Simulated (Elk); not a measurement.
Input of an Elk 11.2.3 (patched build) run:

File elk.in:

```
tasks
  0
  21

xctype
  22

rgkmax
  8.0

gmaxvr
  14.0

lmaxapw
  10

lmaxo
  10

nrmtscf
  1.5

nempty
  8

epspot
  1e-06

epsengy
  1e-05

maxscl
  120

stype
  3

swidth
  0.001837466

tforce
  .true.

plot1d
  12 80
  0.0 0.0 0.0
  0.2826387658 0.2826387658 0.0
  0.0 0.5 0.0
  0.0 0.5 0.5
  0.2826387658 0.2826387658 0.5
  0.0 0.0 0.5
  0.0 0.0 0.0
  -0.5 0.5 0.0
  -0.2826387658 0.7173612342 0.0
  -0.2826387658 0.7173612342 0.5
  -0.5 0.5 0.5
  -0.5 0.5 0.0

sppath
  './'

avec
  3.91929198247 -10.84702795535 0.00000000000
  3.91929198247 10.84702795535 0.00000000000
  0.00000000000 0.00000000000 7.89338602256

atoms
  2
  'Sn.in'
  2
  0.1200000000 0.8800000000 0.7500000000   0.000 0.000 0.000
  0.8800000000 0.1200000000 0.2500000000   0.000 0.000 0.000
  'S.in'
  2
  0.3490000000 0.6510000000 0.7500000000   0.000 0.000 0.000
  0.6510000000 0.3490000000 0.2500000000   0.000 0.000 0.000

ngridk
  7 7 7
```

Contents of Sn.in:

```
 'Sn'                                       : spsymb
 'tin'                                      : spname
  -50.0000                                  : spzn
   216395.0922                              : spmass
  0.282843E-06    2.5200    49.2770    600    : rminsp, rmt, rmaxsp, nrmt
  17                                        : nstsp
   1   0   1   2.00000  T                   : nsp, lsp, ksp, occsp, spcore
   2   0   1   2.00000  T
   2   1   1   2.00000  T
   2   1   2   4.00000  T
   3   0   1   2.00000  T
   3   1   1   2.00000  T
   3   1   2   4.00000  T
   3   2   2   4.00000  T
   3   2   3   6.00000  T
   4   0   1   2.00000  T
   4   1   1   2.00000  F
   4   1   2   4.00000  F
   4   2   2   4.00000  F
   4   2   3   6.00000  F
   5   0   1   2.00000  F
   5   1   1   1.00000  F
   5   1   2   1.00000  F
   1                                        : apword
    0.1500   0  F                           : apwe0, apwdm, apwve
   0                                        : nlx
   5                                        : nlorb
   0   2                                    : lorbl, lorbord
    0.1500   0  F                           : lorbe0, lorbdm, lorbve
    0.1500   1  F
   1   2                                    : lorbl, lorbord
    0.1500   0  F                           : lorbe0, lorbdm, lorbve
    0.1500   1  F
   2   2                                    : lorbl, lorbord
    0.1500   0  F                           : lorbe0, lorbdm, lorbve
    0.1500   1  F
   1   2                                    : lorbl, lorbord
    0.1500   0  F                           : lorbe0, lorbdm, lorbve
   -3.1993   0  T
   2   2                                    : lorbl, lorbord
    0.1500   0  F                           : lorbe0, lorbdm, lorbve
   -0.9327   0  T
```

S.in

```
 'S'                                        : spsymb
 'sulphur'                                  : spname
  -16.0000                                  : spzn
   58450.91931                              : spmass
  0.500000E-06    2.1300    35.5775    400    : rminsp, rmt, rmaxsp, nrmt
   7                                        : nstsp
   1   0   1   2.00000  T                   : nsp, lsp, ksp, occsp, spcore
   2   0   1   2.00000  T
   2   1   1   2.00000  T
   2   1   2   4.00000  T
   3   0   1   2.00000  F
   3   1   1   2.00000  F
   3   1   2   2.00000  F
   1                                        : apword
    0.1500   0  F                           : apwe0, apwdm, apwve
   0                                        : nlx
  4    : nlorb
   0   2                                    : lorbl, lorbord
    0.1500   0  F                           : lorbe0, lorbdm, lorbve
    0.1500   1  F
   1   2                                    : lorbl, lorbord
    0.1500   0  F                           : lorbe0, lorbdm, lorbve
    0.1500   1  F
   0   2                                    : lorbl, lorbord
    0.1500   0  F                           : lorbe0, lorbdm, lorbve
   -0.6346   0  T
   2   2
    0.3000   0  F
    0.3000   1  F
```

Potentials or basis: APW+lo.

The run is started by

```sh
$ OMP_NUM_THREADS=8 elk
```

Q: Estimate the band gap on the k mesh.

A: 0.78 eV, indirect (least direct gap 0.91 eV).

Q: What does it give for the largest force?

A: 0.463 eV/Å.

Q: Predict the band gap along the path.

A: 0.53 eV, indirect (least direct gap 0.55 eV).

Forces on the atoms (eV/Å):
```
Sn   0.000 -0.463  0.000
Sn   0.000  0.463  0.000
S    0.000  0.078  0.000
S    0.000 -0.078  0.000
```

Caveat: spin-orbit coupling is left out, which moves the levels of the heavy elements; the mesh misses the band edges, which the band path finds closer together; the cell was measured hot, at 905 K; forces at this basis size can be off by some per cent; some core charge leaks from the spheres.

Run time: the PBEsol band structure behind this (4 atoms in its input) needed 29 s of wall time on 8 threads of Intel Xeon 6975P-C (Granite Rapids). The host was shared with other jobs.
